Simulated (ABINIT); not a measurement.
# Li2S (Fm-3m) in ABINIT: settings compared, part 2 of 2

ABINIT 10.8.3 (patched build). The steps go on from the part before.

## (4) Single point, PBEsol

run.abi

```
# Pseudopotentials
pp_dirpath "./"
pseudos "S.upf, Li.upf"

# Structure
acell 3*1.0
rprim
     0.0000000000     5.3753259615     5.3753259615
     5.3753259615     0.0000000000     5.3753259615
     5.3753259615     5.3753259615     0.0000000000
ntypat 2
znucl 16 3
natom 3
typat 1 2 2
xcart
     0.0000000000     0.0000000000     0.0000000000
     8.0629889422     8.0629889422     8.0629889422
     2.6876629807     2.6876629807     2.6876629807

# Plane-wave basis
ecut 33.0

# k points
kptopt 1
ngkpt 6 6 6
nshiftk 1
shiftk 0.0 0.0 0.0

# Exchange and correlation
ixc -116133

# Bands and occupations
nband 10
occopt 3
tsmear 0.05 eV

# SCF cycle
nstep 100
tolvrs 1.0e-10

# Output
iomode 3
prtwf 0
prtden 0
prteig 0
prtebands 0
enunit 2
```

Potentials or basis: PseudoDojo NC SR PBEsol v0.4.1 standard.

Started as:

```
abinit run.abi > log 2>&1
```

run.abo:

```text
.Version 10.8.3 of ABINIT
 Symmetries : space group Fm -3 m (#225); Bravais cF (face-center cubic)
================================================================================
 Values of the parameters that define the memory need of the present run
     intxc =       0    ionmov =       0      iscf =       7    lmnmax =       6
     lnmax =       6     mgfft =      40  mpssoang =       3    mqgrid =    3001
     natom =       3  nloc_mem =       1    nspden =       1   nspinor =       1
    nsppol =       1      nsym =      48    n1xccc =    2501    ntypat =       2
    occopt =       3   xclevel =       2
       mpw =        2822          nfft =       64000          nkpt =          16
================================================================================
================================================================================

--------------------------------------------------------------------------------
------------- Echo of variables that govern the present computation ------------
--------------------------------------------------------------------------------
 -outvars: echo values of preprocessed input variables --------
            acell      1.0000000000E+00  1.0000000000E+00  1.0000000000E+00 Bohr
              amu      3.20660000E+01  6.94100000E+00
             ecut      3.30000000E+01 Hartree
           enunit           2
              ixc     -116133
         kptrlatt        6    0    0      0    6    0      0    0    6
          kptrlen      4.56111533E+01
            natom           3
            nband          10
            ngfft          40      40      40
             nkpt          16
            nstep         100
             nsym          48
           ntypat           2
           occopt           3
           prtden           0
        prtebands           0
           prteig           0
            prtwf           0
            rprim      0.0000000000E+00  5.3753259615E+00  5.3753259615E+00
                       5.3753259615E+00  0.0000000000E+00  5.3753259615E+00
                       5.3753259615E+00  5.3753259615E+00  0.0000000000E+00
          spgroup         225
           tolvrs      1.00000000E-10
           tsmear      1.83746611E-03 Hartree
            typat      1  2  2
           xangst      0.0000000000E+00  0.0000000000E+00  0.0000000000E+00
                       4.2667499971E+00  4.2667499971E+00  4.2667499971E+00
                       1.4222499990E+00  1.4222499990E+00  1.4222499990E+00
            xcart      0.0000000000E+00  0.0000000000E+00  0.0000000000E+00
[... 135 lines left out ...]
 frms,max,avg= 0.0000000E+00 0.0000000E+00   0.000E+00  0.000E+00  0.000E+00 e/A
 length scales=  1.000000000000  1.000000000000  1.000000000000 bohr
              =  0.529177210544  0.529177210544  0.529177210544 angstroms
 Fermi (or HOMO) energy (hartree) =   0.10160   Average Vxc (hartree)=  -0.31804
 Eigenvalues (hartree) for nkpt=  16  k points:
 kpt#   1, nband= 10, wtk=  0.00463, kpt=  0.0000  0.0000  0.0000 (reduced coord)
  -1.56083   -1.55912   -0.36714    0.03817    0.03817    0.03817    0.18964    0.26389
   0.26389    0.26389
      occupation numbers for kpt#   1
   2.00000    2.00000    2.00000    2.00000    2.00000    2.00000    0.00000    0.00000
   0.00000    0.00000
 prteigrs : prtvol=0 or 1, do not print more k-points.

 Fermi (or HOMO) energy (eV) =   2.76458   Average Vxc (eV)=  -8.65434
 Eigenvalues (   eV  ) for nkpt=  16  k points:
 kpt#   1, nband= 10, wtk=  0.00463, kpt=  0.0000  0.0000  0.0000 (reduced coord)
 -42.47226  -42.42579   -9.99052    1.03868    1.03868    1.03868    5.16031    7.18093
   7.18093    7.18093
 prteigrs : prtvol=0 or 1, do not print more k-points.

--- !EnergyTerms
iteration_state     : {dtset: 1, }
comment             : Components of total free energy in Hartree
kinetic             :  1.43065614682847E+01
hartree             :  4.75123892152987E+00
xc                  : -6.48992304131090E+00
Ewald energy        : -1.51124385804104E+01
psp_core            :  5.38359154304681E-01
local_psp           : -1.59728763134163E+01
non_local_psp       : -7.49567425740586E+00
internal            : -2.54747526484242E+01
'-kT*entropy'       :  9.26842220322867E-16
total_energy        : -2.54747526484242E+01
total_energy_eV     : -6.93203333837099E+02
band_energy         : -7.02096974675384E+00
...

 Cartesian components of stress tensor (hartree/bohr^3)
  sigma(1 1)=  3.45598854E-05  sigma(3 2)=  0.00000000E+00
  sigma(2 2)=  3.45598854E-05  sigma(3 1)=  0.00000000E+00
  sigma(3 3)=  3.45598854E-05  sigma(2 1)=  0.00000000E+00

-Cartesian components of stress tensor (GPa)         [Pressure= -1.0168E+00 GPa]
- sigma(1 1)=  1.01678693E+00  sigma(3 2)=  0.00000000E+00
- sigma(2 2)=  1.01678693E+00  sigma(3 1)=  0.00000000E+00
- sigma(3 3)=  1.01678693E+00  sigma(2 1)=  0.00000000E+00

== END DATASET(S) ==============================================================
================================================================================

 -outvars: echo values of variables after computation  --------
            acell      1.0000000000E+00  1.0000000000E+00  1.0000000000E+00 Bohr
           etotal     -2.5474752648E+01
            fcart     -0.0000000000E+00 -0.0000000000E+00 -0.0000000000E+00
                      -0.0000000000E+00 -0.0000000000E+00 -0.0000000000E+00
                      -0.0000000000E+00 -0.0000000000E+00 -0.0000000000E+00
            rprim      0.0000000000E+00  5.3753259615E+00  5.3753259615E+00
                       5.3753259615E+00  0.0000000000E+00  5.3753259615E+00
                       5.3753259615E+00  5.3753259615E+00  0.0000000000E+00
           strten      3.4559885445E-05  3.4559885445E-05  3.4559885445E-05
                       0.0000000000E+00  0.0000000000E+00  0.0000000000E+00
           xangst      0.0000000000E+00  0.0000000000E+00  0.0000000000E+00
                       4.2667499971E+00  4.2667499971E+00  4.2667499971E+00
                       1.4222499990E+00  1.4222499990E+00  1.4222499990E+00
             xred      0.0000000000E+00  0.0000000000E+00  0.0000000000E+00
                       7.5000000000E-01  7.5000000000E-01  7.5000000000E-01
                       2.5000000000E-01  2.5000000000E-01  2.5000000000E-01
 Calculation completed.
```

Hardware: 1 thread of Arm Neoverse V2, shared host.

What came out:

```
Free energy                                           : -693.2033 eV
Pressure                                              : -1.0 GPa
Band gap on the k mesh                                : 3.22 eV, indirect (least direct gap 4.12 eV)
Valence electrons inside the program's atomic spheres : S 3.91; Li 2.26
```

A k mesh can miss the band edges. A hybrid or GW would open this gap; PBEsol tends to underestimate it.

## (5) Summary

```tsv
task	level	potentials or basis	cell	cutoff (eV)	cell freedom (optcell)	optimiser (ionmov)	cutoff smearing ecutsm (Ha)	force stop (Ha/bohr)	gap on the mesh (eV)	pressure (GPa)
relaxation of cell and atoms	LDA	PseudoDojo NC SR LDA v0.4.1 standard	relaxed	1007	2	2	0.5	2e-05	3.12	0.0
single point	LDA	PseudoDojo NC SR LDA v0.4.1 standard	cell relaxed	1007	-	-	-	-	3.12	0.0
single point	PBEsol	PseudoDojo NC SR PBEsol v0.4.1 standard	as given	898	-	-	-	-	3.22	-1.0
```

Alike in all rows: no spin polarisation; k mesh 6 × 6 × 6; smearing fermi-dirac 0.05 eV.

Total energies depend on the potentials used, so only differences within one code and one set of settings carry meaning.
